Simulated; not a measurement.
## P$_{2}$W, settings compared

The input file (plane waves):

```yaml
crystal:
  lattice:
    - [0.0, 3.156443, 0.0]
    - [4.234496, -1.578222, 0.0]
    - [-0.586513, 1.578222, -6.482854]
  atoms:
    - { symbol: P, position: [0.138, 0.2519, 0.9759] }
    - { symbol: P, position: [0.862, 0.7481, 0.0241] }
    - { symbol: P, position: [0.5988, 0.8008, 0.6032] }
    - { symbol: P, position: [0.4012, 0.1992, 0.3968] }
    - { symbol: W, position: [0.8418, 0.3901, 0.7065] }
    - { symbol: W, position: [0.1582, 0.6099, 0.2935] }
  symmetry: { tolerance: 0.0003 }
kpoints:
  mp_grid: { grid: [6, 6, 6], shift: [0, 0, 0] }
magnetization:
  spin_polarized: false
scf:
  occupations: { method: gaussian, width: 0.0464 }
hamiltonian:
  pseudopotentials: { kind: paw }
  xc: r2scan
basis:
  ecutwfc: 500
output:
  forces: true
  stress: true
  eigenvalues: true
```

The command:

```bash
dft run input.yaml --threads 1 --pin off --max-ram 2560MiB --backend cpu --events-out ev --progress --plain --runs-dir out
```

Origin of the cell: a database entry, scaled a little.

Output of this run (shortened):

```
SCF iter   1: F=—  HF=-23833.418255 eV  Δρ=1.30e-2  dr2=2.13e-1  dr2_τ=1.86e-1
SCF iter   2: F=—  HF=-23833.525398 eV  Δρ=5.17e-3  dr2=1.27e-2  dr2_τ=5.55e-3  defer=98
SCF iter   3: F=—  HF=-23833.531550 eV  Δρ=2.59e-3  dr2=3.00e-3  dr2_τ=2.90e-4  defer=98
SCF iter   4: F=—  HF=-23833.533409 eV  Δρ=3.48e-4  dr2=1.33e-4  dr2_τ=9.73e-6  defer=98
SCF iter   5: F=—  HF=-23833.533425 eV  Δρ=6.68e-5  dr2=4.84e-6  dr2_τ=1.16e-6  defer=98
SCF iter   6: F=—  HF=-23833.533423 eV  Δρ=1.99e-5  dr2=4.03e-7  dr2_τ=3.48e-8  defer=98
SCF iter   7: F=-23833.533423 eV  HF=-23833.533423 eV  Δρ=2.88e-6  dr2=6.27e-9  dr2_τ=3.85e-10
SCF 1 converged in 7 iterations: F = -23833.533423 eV  dr2 = 6.27e-9
SCF converged after 7 iterations
Free energy (F): -23833.533423 eV
Harris-Foulkes:  -23833.533423 eV  (|F-HF|=2.66e-9)
Internal energy: -23833.531792 eV  (E = F + TS)
E sigma→0 (E₀):  -23833.532608 eV
Entropy (-TS):   -0.001631 eV (-0.272 meV/atom)
Fermi energy:    15.933079 eV
--- Per-component energies (eV) ---
  E_band       = -217.626668
  E_kinetic    = 1201.169084
  E_local      = -2123.155382  (includes V_loc(G=0)·N_el)
  E_nonlocal   = 133.679606
  E_hartree    = 811.211888
  E_xc         = -739.296493
  E_vxc        = -791.962026  (∫ρ·V_xc dr)
  E_paw        = -19490.288090  (= ΣΔE_a)
  E_vpaw       = -299.204129  (= ΣTr[D̂ρ^β])
  E_aug_tail   = -0.000092  (compensation charges beyond the density's cutoff)
  E_vtau       = 39.423920  (kinetic-family band-sum trace: ∫τ·v_τ [+ j·A + Jᵃ·Aᵃ] dr)
  E_ewald      = -3625.313047
  E_core_change = -1.539266  (= ΣΔE_core)
  E_smearing   = -0.001631  (= −TS)
  Σ components = -23833.533423   (vs F -23833.533423, Δ=0.00e0)
--- Forces (eV/Å), atoms counted from 1 ---
  atom   1  P     -0.033941     0.000000     0.041116
  atom   2  P      0.033941    -0.000000    -0.041116
  atom   3  P     -0.012985    -0.000000     0.262574
  atom   4  P      0.012985     0.000000    -0.262574
  atom   5  W     -0.017239     0.000000    -0.027438
  atom   6  W      0.017239    -0.000000     0.027438
  max |Σ_I F_I| component: 0.00e0 eV/Å
--- Stress (GPa, compression-positive) ---
        2.144176       0.000000       0.268212
        0.000000       4.512362       0.000000
        0.268213       0.000000       3.651520
  P = ⅓ Tr σ = 3.4360 GPa (34.360 kbar)
```

The same input was run again with these changes:

1. `hamiltonian.hubbard` default → { sites: [{ species: W, l: d, u_eff: 4.0 }], double_counting: fll }
2. `scf.occupations.method` gaussian → fermi_dirac; `scf.occupations.width` 0.0464 → 0.025
3. `scf.n_extra_bands` default → 4; `kpoints.mp_grid.grid` [6, 6, 6] → [5, 5, 5]
4. `total_charge` default → -4; `scf.max_iter` default → 100

| run | end | SCF iterations | P (GPa) | max force component (eV/Å) | gap on mesh (eV) | moment (μB) | ΔE(σ→0) (meV/atom) |
| --- | --- | --- | --- | --- | --- | --- | --- |
| base | converged | 7 | 3.44 | 0.263 | none | – | 0 |
| 1 | converged | 9 | 3.12 | 0.297 | none | – | – |
| 2 | converged | 7 | 3.44 | 0.259 | none | – | 0.01 |
| 3 | converged | 7 | 3.46 | 0.244 | none | – | 1.21 |
| 4 | converged | 9 | – | 0.632 | none | – | – |

Energies are compared only where functional, datasets, charge and starting cell are the same.

Not properties of the system: run 4 (a charge that the system can't hold).

Caveats of the base run: no moments, though an odd count or open d shells may carry them; no spin-orbit coupling, though heavy elements are present; the k mesh is coarse if the cell is a metal.

Run 4: charged cell with a uniform background, whose pressure depends on convention.

The base run took 26 s on 1 thread of Arm Neoverse V1, on a shared host, peak memory 0.63 GiB, from the program's own first density.
